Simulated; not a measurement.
The system is NbRu.

```xyz
2
Lattice="3.1840 0.0000 0.0000 0.0000 3.1840 0.0000 0.0000 0.0000 3.1840" Properties=species:S:1:pos:R:3 pbc="T T T"
Ru    1.5920    1.5920    1.5920
Nb    0.0000    0.0000    0.0000
```

```yaml
Program: an electronic-structure code
Task: single point
Functional: PBEsol
Potentials_or_basis: all-electron LAPW, scalar-relativistic
Cutoff: 247 eV (chosen from the basis error)
Basis_error_allowed: 0.001 eV/atom
k_mesh: 8 × 8 × 8
Occupations: fermi-dirac, width 0.05 eV
Spin: no spin polarisation
```

On this cell: pressure -9.6 GPa; largest force zero by symmetry; band gap on the k mesh none (metal or under the smearing width).

The same run follows on a disturbed copy (atoms moved at random, drawn with an rms of 0.05 Å):

```
CELL_PARAMETERS angstrom
3.18400 0.00000 0.00000
0.00000 3.18400 0.00000
0.00000 0.00000 3.18400
ATOMIC_POSITIONS crystal
Ru 0.50359 0.50824 0.50945
Nb 0.00849 0.99990 0.00095
```

Problem. What does the disturbed cell give?

Solution. The energy (extrapolated to zero smearing) moves by +0.7 meV/atom; pressure -9.5 GPa; largest force 0.069 eV/Å; band gap on the k mesh none (metal or under the smearing width).

Forces in eV/Å, atoms in the order of the input:
```
Ru   0.026 -0.044 -0.045
Nb  -0.026  0.044  0.045
```

Run times: of two timed runs behind this (PBEsol single point; inputs of 2 atoms), the shorter took 13 s of wall time and the longer 2.4 min, on one thread of Arm Neoverse V2. Launch command: `dft run input.yaml --threads 1 --pin off --max-ram 3072MiB --backend cpu --events-out ev --progress --plain --runs-dir out`. The hosts were shared with other jobs. The program was a development build.
